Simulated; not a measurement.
**VPbO3: from the end of a run back to its start**

The cell (10 atoms) is VPbO3 as a measured crystal structure (space group P4mm, primitive cell doubled). Sizeable forces remain on the atoms, so the positions aren't those of the computed minimum. Source: COD entry 4000425, which need not be the ambient phase.

```
V Pb O
1.0
     3.80005    0.00000    0.00000
     0.00000    3.80005    0.00000
     0.00000    0.00000    9.34060
V Pb O
2 2 6
Direct
  0.00000 0.00000 0.00000
  0.00000 0.00000 0.50000
  0.50000 0.50000 0.28540
  0.50000 0.50000 0.78540
  0.50000 0.00000 0.44030
  0.50000 0.00000 0.94030
  0.00000 0.50000 0.44030
  0.00000 0.50000 0.94030
  0.00000 0.00000 0.17900
  0.00000 0.00000 0.67900
```

Atoms are numbered from 1 in the order listed.

Level of theory: development build ahead of 0.2.0, DFT, PBEsol, PAW, plane waves, scalar-relativistic.

```json
{"Plane-wave cutoff": "420 eV", "k-point mesh": "5×5×2 (Γ-centred)", "Occupations": "Fermi–Dirac smearing, 0.02 eV", "Valence electrons": "90"}
```

Site moments are integrals over atomic spheres and don't add up to the total.

A semilocal functional without U tends to delocalise d and f electrons, and can give a metal where the real compound is an insulator. Gaps of semilocal functionals run low against measured ones.

The mesh is too coarse to rank close states of a metal with certainty: differences of some tens of meV/atom may change, at times in sign.

In a plain SCF nothing is tried after convergence. Ends within 0.2 meV/atom and 0.1 μB count as one state.

One run gave this history:

| iteration | Harris–Foulkes energy + 32653 (eV) | largest residual (eV) | M (μB) | absolute moment (μB) |
| --- | --- | --- | --- | --- |
| 1 | 0.4731 | 2.96e+01 | 1.22 | 1.79 |
| 2 | 2.9479 | 4.59e+00 | 1.28 | 1.56 |
| 3 | 3.4170 | 3.40e+00 | 1.13 | 1.51 |
| 4 | 3.5986 | 3.64e+00 | 1.57 | 1.81 |
| 5 | 3.9153 | 4.43e-01 | 1.29 | 1.58 |
| 6 | 3.9238 | 5.13e-01 | 1.27 | 1.56 |
| 8 | 3.9145 | 2.59e-02 | 1.28 | 1.55 |
| 9 | 3.9100 | 1.24e-02 | 1.28 | 1.55 |
| 11 | 3.9076 | 5.56e-03 | 1.28 | 1.54 |
| 13 | 3.9066 | 1.16e-02 | 1.28 | 1.54 |
| 15 | 3.9064 | 3.38e-04 | 1.28 | 1.54 |
| 16 | 3.9064 | 1.06e-04 | 1.29 | 1.54 |
| 18 | 3.9071 | 2.31e-05 | 1.29 | 1.54 |
| 20 | 3.9071 | 2.92e-06 | 1.29 | 1.54 |
| 21 | 3.9071 | 8.08e-07 | 1.29 | 1.54 |
| 23 | 3.9071 | 9.25e-08 | 1.29 | 1.54 |

It ended magnetic with very unequal moments on like atoms, site moments V1 0.72, V2 0.16 μB, total 1.29 μB per cell, no gap on the k-mesh.

Problem. These set-ups ended in different states. Which one gave the run above?
A. opposed moments +-, plain SCF [V1 2.00, V2 -2.00 μB]
B. spin on, no moments given (the program may seed its own), plain SCF
C. a moment on one site alone, plain SCF [V1 2.00 μB]

Solution. C. The others ended as follows, with energies against this run: “opposed moments +-, plain SCF” antiferromagnetic, -10.6 meV/atom; “spin on, no moments given (the program may seed its own), plain SCF” ferromagnetic, -13.7 meV/atom.

Timing: 3 timed runs behind this (inputs of 10 atoms) needed 4.6 to 10 s of wall time each, on 4 threads of Arm Neoverse V2. Launch command: `dft run input.yaml --threads 4 --pin off --max-ram 9216MiB --backend cpu --events-out ev --progress --plain --runs-dir out`. The hosts were shared with other jobs.
